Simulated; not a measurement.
**YbAg: frozen-core PAW against all-electron methods**

```
Yb Ag
1.0
     3.64380    0.00000    0.00000
     0.00000    3.64380    0.00000
     0.00000    0.00000    3.64380
Yb Ag
1 1
Cartesian
  1.8219 1.8219 1.8219
  0.0000 0.0000 0.0000
```

Atoms are numbered in the order listed.

The cell is the one relaxed in the Materials Project (mp-2266), not relaxed further here; entries there can be hypothetical.

Where the f shell is localised, expect the real compound to differ from this run without U.

No spin–orbit coupling, which matters for the heavy atoms here.

Methods: DFT, PBE, PAW with the program's default frozen-core files, scalar-relativistic; DFT, PBE, all-electron LAPW, scalar-relativistic.

For PAW: a Γ-centred 10×10×10 k mesh, Fermi–Dirac smearing of 0.05 eV, cutoff 420 eV, no spin polarisation. LAPW targets a basis error of 1 meV/atom. The runs share mesh, smearing and spin set-up. Plane-wave (PAW) pressures include the program's estimate of the Pulay term.

Stress and pressure are positive in compression.

Levels count from the Fermi level.

```json
{"quantity": "pressure (GPa)", "PAW": "0.78", "LAPW": "0.79"}
{"quantity": "highest filled level at R (eV)", "PAW": "-0.304", "LAPW": "-0.304"}
{"quantity": "lowest empty level at R (eV)", "PAW": "2.514", "LAPW": "2.512"}
{"quantity": "highest filled level at X (eV)", "PAW": "-0.281", "LAPW": "-0.281"}
{"quantity": "lowest empty level at X (eV)", "PAW": "1.531", "LAPW": "1.531"}
{"quantity": "highest filled level at Γ (eV)", "PAW": "-0.320", "LAPW": "-0.321"}
{"quantity": "lowest empty level at Γ (eV)", "PAW": "1.768", "LAPW": "1.769"}
```

Timing: of two timed runs behind this (inputs of 2 atoms), the shorter needed 3.9 s of wall time and the longer 12 s, on one thread (processor not recorded). Launch command: `dft run input.yaml --threads 1 --pin off --max-ram 3072MiB --backend cpu --events-out ev --progress --plain --runs-dir out`. The program was a development build.
